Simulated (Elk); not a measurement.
# Core levels of SmGa$_{2}$

```xyz
3
Lattice="4.2350 0.0000 0.0000 -2.1175 3.6676 0.0000 0.0000 0.0000 4.1830" Properties=species:S:1:pos:R:3 pbc="T T T"
Sm    0.0000    0.0000    0.0000
Ga    0.0000    2.4451    2.0915
Ga    2.1175    1.2225    2.0915
```

Atoms are numbered in the order listed.

The conventional cell has a = 4.235 Å, b = 4.235 Å, c = 4.183 Å, α = 90.00°, β = 90.00°, γ = 120.00°. Sm (atom 1) has 12 Ga at 3.22 Å as nearest neighbours. Around Ga (atom 2) lie 3 Ga at 2.45 Å.

The geometry is COD entry 1523109, unchecked; take it as a test cell.

Semilocal functionals without a Hubbard term describe localised f shells poorly; where the shell is localised, the real material differs.

Runs of this kind can end on a higher state of the open shell or of the magnetic order, so this needn't be the ground state of the method.

All numbers below come from DFT, PBE, all-electron APW+lo, Dirac cores, scalar-relativistic bands in Elk 11.2.3 with local patches.

Sampling and basis: a Γ-centred 8×8×7 k mesh, Fermi–Dirac smearing of 0.0544 eV, R·Kmax = 8 on the mean sphere radius, lmax = 10, spin-polarised from start moments Sm1 up, ending with a cell moment of 5.98 μB; no run of a second program bears this one out, and levels, gaps and moments can depend on Elk's basis and start.

Levels are Kohn–Sham eigenvalues in eV below the Fermi level. Cores are solved by the Dirac equation on point nuclei, without Breit or QED terms; the bands are scalar-relativistic. These are initial-state values: measured binding energies are usually larger (except deep s levels of the heaviest atoms), while splittings and shifts carry over better.

Sm1 (sphere radius 2.48 bohr, 59.42 e inside): 1s 46630.4, 2s 7613.2, 2p1/2 7215.4, 2p3/2 6612.6, 3s 1665.48, 3p1/2 1494.46, 3p3/2 1372.39, 3d3/2 1076.03, 3d5/2 1049.52, 4s 328.03, 4p1/2 262.45, 4p3/2 235.60, 4d3/2 127.71, 4d5/2 122.90
Ga2 (sphere radius 2.12 bohr, 29.15 e inside): 1s 10222.2, 2s 1257.04, 2p1/2 1112.17, 2p3/2 1084.52, 3s 143.27, 3p1/2 96.45, 3p3/2 92.83

Q: What are the spin–orbit splittings of the core shells of Sm1?

A: 2p 602.8 eV, 3p 122.1 eV, 3d 26.5 eV, 4p 26.8 eV, 4d 4.8 eV.

Run time: the Elk run behind this (3 atoms in its input) took 6.3 min (wall time) on one thread (processor not recorded).
